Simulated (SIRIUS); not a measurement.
AlAs:

```
As Al
1.0
     0.00000    2.83040    2.83040
     2.83040    0.00000    2.83040
     2.83040    2.83040    0.00000
As Al
1 1
Direct
  0.75000 0.75000 0.75000
  0.00000 0.00000 0.00000
```

Base run:

* Program: SIRIUS 7.12.0
* Functional: PBE
* Potentials or basis: all-electron FP-LAPW
* Cutoff: 184 eV
* Basis: apw+lo standard
* k mesh: 8 × 8 × 8
* Occupations: fermi-dirac, width 0.05 eV
* Spin: no spin polarisation

Its results: band gap on the k mesh 1.45 eV, indirect (least direct gap 2.06 eV).

Q: The run is repeated on the same cell with these changes: functional from PBE to PBEsol. What comes out?

A: Band gap on the k mesh 1.33 eV, indirect (least direct gap 1.96 eV).

A k mesh can miss the band edges.

Wall-clock times with 2 atoms in the input: PBE single point, 39 s; PBEsol single point, 42 s. They ran on one thread of Arm Neoverse V2. This isn't a like-for-like benchmark. The hosts were shared, so the times are rough.
